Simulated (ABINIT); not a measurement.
Input of an ABINIT 10.8.3 (patched build) run:

The input run.abi:

```
# Datasets: one volume each
ndtset 7
getwfk -1
scalecart1 3*0.9795861087
scalecart2 3*0.9864848297
scalecart3 3*0.9932883884
scalecart4 3*1.0000000000
scalecart5 3*1.0066227096
scalecart6 3*1.0131594038
scalecart7 3*1.0196128224

# Pseudopotentials
pp_dirpath "./"
pseudos "Ta.GGA_PBE-JTH.xml, C.GGA_PBE-JTH.xml"

# Structure
acell 3.1437967492 3.1437967492 3.1437967492 Angstrom
rprim
     0.0000000000     0.7071067812     0.7071067812
     0.7071067812     0.0000000000     0.7071067812
     0.7071067812     0.7071067812     0.0000000000
ntypat 2
znucl 73 6
natom 2
typat 1 2
xred
     0.0000000000     0.0000000000     0.0000000000
     0.5000000000     0.5000000000     0.5000000000

# Plane-wave basis
ecut 19.0
pawecutdg 38.0

# k points
kptopt 1
ngkpt 10 10 10
nshiftk 1
shiftk 0.0 0.0 0.0

# Exchange and correlation
ixc -106132
vdw_xc 7

# Bands and occupations
nband 13
occopt 3
tsmear 0.00183747

# SCF cycle
nstep 100
tolvrs 1.0e-9

# Output
iomode 3
prtwf 1
prtden 0
prteig 0
prtebands 0
```

Potentials or basis: JTH PAW PBE v2.0.

The run is started by

```bash
$ abinit run.abi > log 2>&1
```

(1) Predict the equilibrium volume.

(2) What does it give for the pressure derivative of the bulk modulus?

(3) Predict the bulk modulus.

## Answers

(1) 10.69 Å³/atom.

(2) 4.3.

(3) 358 GPa.

Caveat: pressures at fixed basis lie under the slope of the energies; the PAW data sets were made with another functional, which shifts forces and pressure a little.

The BP86+D3(BJ) equation of state behind this (2 atoms in its input) needed 66 s of wall time on one thread of Arm Neoverse V2. The host was shared with other jobs.
